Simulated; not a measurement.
**Varying the input for Sr**

The reference input for the program (plane-wave DFT with PAW):

```yaml
crystal:
  lattice:
    - [3.7437411953, -2.1636345507, 0.0]
    - [3.7437411953, 2.1636345507, 0.0]
    - [-2.5249313947, 0.0, 10.5801523658]
  atoms:
    - { symbol: Sr, position: [0.0, 0.0, 0.5] }
    - { symbol: Sr, position: [0.22234435, 0.22234435, 0.16667078] }
    - { symbol: Sr, position: [0.77765565, 0.77765565, 0.83332922] }
basis:
  ecutwfc: 420
kpoints:
  mp_grid: { grid: [4, 4, 2] }
hamiltonian:
  xc: pbe
scf:
  occupations: { method: gaussian, width: 0.1 }
output:
  forces: true
  stress: true
  eigenvalues: true
```

Command:

```bash
dft run input.yaml --threads 1 --pin off --max-ram 1331MiB --backend cpu --events-out ev --progress --plain --runs-dir out
```

The run converges in 6 SCF iterations on 14 irreducible k-points: pressure -0.38 GPa, largest force 0.018 eV/Å, no gap.

The inputs are trials, many of them unsound on purpose. Their numbers show the effect of the settings and aren't properties of the material. Each trial's input is given as a difference from the reference's; energies are extrapolated to zero smearing where there is one, and pressure is positive in compression. Charged cells sit in a uniform background, and their pressures hang on that convention.

Trial 1:

```diff
 basis:
+  ecutrho_ratio: 8
 kpoints:
-  mp_grid: { grid: [4, 4, 2] }
+  mp_grid: { grid: [2, 2, 1] }
 scf:
-  occupations: { method: gaussian, width: 0.1 }
+  occupations: { method: tetrahedron }
+relax:
+  adjacent_minimum: "off"
+  f_tol: 0.07
+  max_steps: 10
+  cell: { fix: [shape] }
```

The relaxation ends after 5 steps and 42 SCF iterations, 58.6 meV per atom in free energy under its start, at 46.02 Å³/atom: energy 79.0 meV per atom below the reference, pressure 0.01 GPa, largest force 0.005 eV/Å, gap on the sampled k-points 0.70 eV (the reference is a metal, so it comes from the sampling or the changed settings). It warns that the printed bands weren't solved further after the SCF; that forces under tetrahedra are unreliable; that forces and stress under tetrahedra may miss the energy's slope.

Trial 2:

```diff
+total_charge: 30
 basis:
+  ecutrho_ratio: 5
 kpoints:
-  mp_grid: { grid: [4, 4, 2] }
+  mp_grid: { grid: [2, 1, 1] }
 scf:
-  occupations: { method: gaussian, width: 0.1 }
+  occupations: { method: fermi_dirac, width: 0 }
+  max_iter: 20
 output:
+  polarization: {}
```

The program refuses the input:

```text
  1. output.polarization with scf.occupations: <smearing|tetrahedron|explicit> — the Berry phase is that of a manifold of filled bands, the same in number at every k-point — a smearing, tetrahedron or explicit fill defines no such manifold; use …
  2. output.polarization with total_charge ≠ 0 — the dipole of a cell with a net charge moves with the choice of origin, so its polarisation is not defined as reported here; request it on a neutral cell
```

Next try, with these keys changed back:

```diff
 scf:
-  occupations: { method: fermi_dirac, width: 0 }
+  occupations: { method: gaussian, width: 0.1 }
```

The message stays the same; the change is kept.

Next try, with these keys changed back:

```diff
 output:
-  polarization: {}
```

The program refuses the input:

```text
Error: inconsistent input (total_charge): 30 leaves 0.000 electrons of the 30 valence electrons — a charged cell must keep at least one electron
```

Next try, with these keys changed back:

```diff
-total_charge: 30
```

The run converges in 7 SCF iterations on 2 irreducible k-points: energy 829 meV per atom below the reference, pressure -1.56 GPa, largest force 0.165 eV/Å, gap on the sampled k-points 0.67 eV (the reference is a metal, so it comes from the sampling or the changed settings). It warns that the mesh lowers the symmetry.

Trial 3 (strained):

```diff
 crystal:
   lattice:
-    - [3.7437411953, -2.1636345507, 0.0]
-    - [3.7437411953, 2.1636345507, 0.0]
-    - [-2.5249313947, 0.0, 10.5801523658]
+    - [3.7226257771, -2.1686264319, -0.0403559055]
+    - [3.7423873546, 2.202819929, -0.0439052717]
+    - [-2.6364191702, -0.0202089262, 10.7924051188]
 kpoints:
-  mp_grid: { grid: [4, 4, 2] }
+  mp_grid: { grid: [2, 2, 1] }
 hamiltonian:
+  dispersion: d3bj
 scf:
+  mixing: { beta: 0.095, ndim: 20, globalisation: backtrack }
+  initial_density: { chi_scale: 0, normalization: atom }
+  max_iter: 61
```

The run converges in 11 SCF iterations on 4 irreducible k-points: pressure -2.17 GPa, largest force 0.027 eV/Å, gap on the sampled k-points 0.57 eV (the reference is a metal, so it comes from the sampling or the changed settings).

Trial 4:

```diff
 scf:
+  mixing: { algorithm: msr1, ndim: 2 }
+  max_iter: 77
```

The run converges in 7 SCF iterations on 14 irreducible k-points: the reference's energy to 0.01 meV per atom, pressure -0.38 GPa, largest force 0.018 eV/Å, no gap.

Trial 5:

```diff
+total_charge: 0.5
```

The run converges in 7 SCF iterations on 14 irreducible k-points: pressure 0.91 GPa (with the neutralising background of the charged cell), largest force 0.006 eV/Å, no gap.

Trial 6:

```diff
 hamiltonian:
-  xc: pbe
+  xc: lda
 scf:
-  occupations: { method: gaussian, width: 0.1 }
+  occupations: { method: gaussian, width: 0.038 }
```

The run converges in 6 SCF iterations on 14 irreducible k-points: pressure -1.70 GPa, largest force 0.019 eV/Å, no gap.